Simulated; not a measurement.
Here is a calculation.

File input.yaml:

```yaml
crystal:
  lattice:
    - [5.364707, -1.869004, 0.0]
    - [5.364707, 1.869004, 0.0]
    - [-1.585762, 0.0, 3.873205]
  atoms:
    - { symbol: Mo, position: [0.616846, 0.616846, 0.307843] }
    - { symbol: Mo, position: [0.383154, 0.383154, 0.692157] }
    - { symbol: "N", position: [0.584995, 0.584995, 0.844912] }
    - { symbol: "N", position: [0.415005, 0.415005, 0.155088] }
    - { symbol: "N", position: [0.833405, 0.833405, 0.55653] }
    - { symbol: "N", position: [0.166595, 0.166595, 0.44347] }
hamiltonian:
  xc: pbesol
  pseudopotentials: { kind: paw }
  hubbard: { sites: [{ species: Mo, l: d, u_eff: 4.0 }] }
kpoints:
  mp_grid: { grid: [8, 8, 7] }
scf:
  occupations: { method: fermi_dirac, width: 0.05 }
  n_extra_bands: 15
output:
  forces: true
  stress: true
  eigenvalues: true
  dos: { projected: true, de: 0.05, nscf_kmesh: { grid: [12, 12, 11] } }
  write_density: true
  write_potential: true
  elf: true
  volumetric_format: npy
```

Potentials or basis: built-in PAW.

Run with:

```console
$ dft run input.yaml --threads 2 --pin off --max-ram 5632MiB --backend cpu --events-out ev --progress --plain --runs-dir out
```

**Question.** What does it give for the pressure?

**Answer.** -9.1 GPa.

**Question.** What does it give for the largest force?

**Answer.** 0.594 eV/Å.

**Question.** Estimate the density of states at the Fermi level.

**Answer.** 1.46 states/eV per cell.

Stress tensor (GPa, compression positive):
```
-9.00  0.00  0.04
 0.00 -8.86  0.00
 0.04  0.00 -9.56
```

Caveat: the pressure holds a Pulay correction of +0.5 GPa for the finite cutoff; U without spin polarisation on a metal has little footing; the PAW data sets come from PBE, with cores solved anew for the run's functional, which leaves a small shift of forces and pressure.

Time and hardware: the run behind this (6 atoms in its input) took 45 s of wall time on 2 threads of Arm Neoverse V1, with a peak memory of 1.3 GiB. The host was shared with other jobs. The program was a development build.
